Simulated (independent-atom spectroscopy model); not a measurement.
**X-ray fluorescence of Ba₂LiOsO₆**

Material: Ba₂LiOsO₆, density 7.085 g/cm³ (from a cell in the Crystallography Open Database). Calculated with the Sherman equation for a thick sample under monochromatic light: primary fluorescence only, ideal detector. Only a fixed set of main lines is modelled (Kα, Kβ; from Sc Lℓ, Lη, Lα, Lβ1-4,6,15, Lγ1-3; from Gd Mα and Mβ, which are rough), and Siegbahn partners within 80 eV are merged at their weighted mean. Lines under 1 keV or 0.3 % are left out.

Conditions: 30 keV photons, incidence 30°, take-off 60° from the surface.

```
energy (keV)  assignment  relative intensity  depth (μm)
       1.909    Os Mα1,2                 1.7        0.69
       1.977       Os Mβ                0.58        0.69
       4.465    Ba Lα1,2                 7.5         2.7
       4.827      Ba Lβ1                 5.5         3.3
       4.897    Ba Lβ3,4                 4.6         3.4
       5.157   Ba Lβ2,15                 1.7         3.8
       5.531      Ba Lγ1                0.75         2.8
       5.804    Ba Lγ2,3                0.80         2.6
       7.822       Os Lℓ                 3.6         4.7
       8.904    Os Lα1,2               100.0         6.3
       9.336       Os Lη                 1.9         7.1
      10.176      Os Lβ4                14.3         8.6
      10.217      Os Lβ6                 1.6         8.6
      10.354      Os Lβ1                88.2         8.9
      10.511      Os Lβ3                18.6         9.2
      10.596   Os Lβ2,15                26.6         9.3
      12.096      Os Lγ1                17.7         9.3
      12.466    Os Lγ2,3                 8.3         8.7
```

The depth is the 1/e sampling depth of each line in this geometry.

No peak is listed for Li, O: its lines are not excited, lie outside the range or fall under the cut.
